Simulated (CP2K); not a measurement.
Crystal: MnO.

```
CELL_PARAMETERS angstrom
3.14508 0.00000 0.00000
1.57254 2.72372 0.00000
1.57254 0.90791 2.56795
ATOMIC_POSITIONS crystal
Mn 0.00000 0.00000 0.00000
O 0.50000 0.50000 0.50000
```

The cell is a database's computed one.

Program: CP2K 2026.2. Alike in all runs: task band structure; spin collinear, ferromagnetic start; cell as given; k mesh 10 × 10 × 10.

Question: Order these runs on this cell by their pressure, lowest first.
A. level LDA; potentials or basis GTH_POTENTIALS Mn GTH-PADE-q15, O GTH-PADE-q6; TZVP-MOLOPT-PBE-GTH basis; smearing fermi-dirac 0.05 eV; EPS_DEFAULT 1.0E-9; NGRIDS 5; points a segment of the path (NPOINTS) 10; bands added on the path 4; CUTOFF of the grids 600 Ry
B. level PBEsol; potentials or basis POTENTIAL_UZH Mn GTH-PBE-q15, O GTH-PBE-q6; TZVP-MOLOPT-PBE-GTH basis; smearing fermi-dirac 0.1 eV; EPS_DEFAULT 1.0E-9; NGRIDS 4; points a segment of the path (NPOINTS) 8; bands added on the path 2; CUTOFF of the grids 600 Ry
C. level r2SCAN; potentials or basis POTENTIAL_UZH Mn GTH-SCAN-q15, O GTH-SCAN-q6; TZVP-MOLOPT-SCAN-GTH basis; smearing fermi-dirac 0.01 eV; EPS_DEFAULT 1.0E-10; NGRIDS 4; points a segment of the path (NPOINTS) 6; bands added on the path 6; CUTOFF of the grids 850 Ry

Answer: A (-12.8 GPa), B (-4.2 GPa), C (2.0 GPa).

Caveats: the basis of atomic orbitals isn't converged, which shifts pressures, moduli and gaps; a cell with one magnetic atom can't hold antiferromagnetic order, which such compounds often take; the potentials were made for another functional, which shifts forces and pressure (some runs).

Wall times with 2 atoms in the input: PBEsol band structure, 4.6 min; LDA band structure, 5.1 min; r2SCAN band structure, 5.7 min. They ran on 2 threads of Arm Neoverse V1. Launch command: `OMP_NUM_THREADS=2 cp2k.psmp -i mno_bands.inp -o mno_bands.out`. This isn't a like-for-like benchmark. The hosts were shared with other jobs.
